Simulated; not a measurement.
**Time and memory for H₄BrN**

```yaml
crystal:
  lattice:
    - [5.826, 0.0, 0.0]
    - [0.0, 5.826, 0.0]
    - [0.0, 0.0, 4.136]
  atoms:
    - { symbol: H, position: [0.0, 0.147, 0.147] }
    - { symbol: H, position: [0.353, 0.5, 0.147] }
    - { symbol: H, position: [0.0, 0.853, 0.147] }
    - { symbol: H, position: [0.647, 0.5, 0.147] }
    - { symbol: H, position: [0.5, 0.353, 0.853] }
    - { symbol: H, position: [0.853, 0.0, 0.853] }
    - { symbol: H, position: [0.5, 0.647, 0.853] }
    - { symbol: H, position: [0.147, 0.0, 0.853] }
    - { symbol: Br, position: [0.0, 0.5, 0.47] }
    - { symbol: Br, position: [0.5, 0.0, 0.53] }
    - { symbol: "N", position: [0.0, 0.0, 0.0] }
    - { symbol: "N", position: [0.5, 0.5, 0.0] }
kpoints:
  mp_grid: { grid: [5, 5, 7] }
scf:
  occupations: { method: fermi_dirac, width: 0.02 }
hamiltonian:
  xc: pbe
  pseudopotentials: { kind: paw }
output:
  forces: true
  stress: true
  populations: true
  efg:
    quadrupole_moments_barn: { H: 0.00285783, Br: 0.2579, "N": 0.02044 }
    contact_densities: true
  write_density: true
  write_potential: true
  elf: true
  volumetric_format: npy
relax:
  f_tol: 0.02
  max_steps: 60
```

```sh
dft run input.yaml --threads 1 --pin off --max-ram 2560MiB --backend cpu --events-out ev --progress --plain --runs-dir out
```

It runs on 1 thread of Arm Neoverse V1 (aarch64; 8 cores open to the job, memory cap 2.5 GiB, no GPU), a shared host with a load of 0.4 a core.

(1) Estimate the wall time and the peak memory.

Answers

(1) About 22 s of wall time (22 s of CPU time) and 0.42 GiB. The run holds 32 valence electrons in 28 bands, about 2729 plane waves a k-point and 24 irreducible k-points, and took 21 SCF iterations, over 4 ionic steps. Times on a shared host vary by tens of per cent.
